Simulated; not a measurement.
Crystal: GdP.

```
Gd P
1.0
     0.00000    2.86994    2.86994
     2.86994    0.00000    2.86994
     2.86994    2.86994    0.00000
Gd P
1 1
Direct
  0.00000 0.00000 0.00000
  0.50000 0.50000 0.50000
```

The cell comes from a database or a generator and needn't be the stable form of this composition.

| Property | Result |
| --- | --- |
| Program | unnamed code |
| Task | single point |
| Functional | PBE |
| Potentials or basis | built-in PAW |
| Cutoff | 420 eV (not typed: the program's choice for these potentials) |
| k mesh | 8 × 8 × 8 |
| Occupations | fermi-dirac, width 0.05 eV |
| Spin | collinear spin, ferromagnetic start |
| Starting moments | [7.0, 0.0] μB |

On this cell: pressure -0.3 GPa; largest force zero by symmetry; net moment 6.99 μB per cell; site moments Gd +6.93; P -0.07 μB; band gap on the k mesh none (metal or under the smearing width).

The same run follows on a disturbed copy (atoms moved at random, drawn with an rms of 0.05 Å):

```
Gd P
1.0
     0.00000    2.86994    2.86994
     2.86994    0.00000    2.86994
     2.86994    2.86994    0.00000
Gd P
1 1
Direct
  0.01525 0.99141 0.99629
  0.50387 0.48165 0.50204
```

Task: What changes?

Result: The energy (extrapolated to zero smearing) moves by +4.5 meV/atom; pressure -0.2 GPa; largest force 0.282 eV/Å; net moment 6.99 μB per cell; site moments Gd +6.93; P -0.07 μB; band gap on the k mesh none (metal or under the smearing width).

Forces in eV/Å, atoms in the order of the input:
```
Gd  -0.050 -0.070 -0.268
P    0.050  0.070  0.268
```

Stress tensor (GPa, compression positive):
```
-0.27 -0.01 -0.02
-0.01 -0.26 -0.03
-0.02 -0.03  0.07
```

Caveats: spin-orbit coupling is left out, which moves the levels of the heavy elements; a cell with one magnetic atom can't hold antiferromagnetic order, which such compounds often take; without U or exact exchange the f levels are misplaced, which can shift volumes.

Time and hardware: of two timed runs behind this (PBE single point; inputs of 2 atoms), the shorter took 3.1 s of wall time and the longer 48 s, on 2 threads of Arm Neoverse V1. Launch command: `dft run input.yaml --threads 2 --pin off --max-ram 5120MiB --backend cpu --events-out ev --progress --plain --runs-dir out`. The hosts were shared, so the times are rough. The program was a development build.
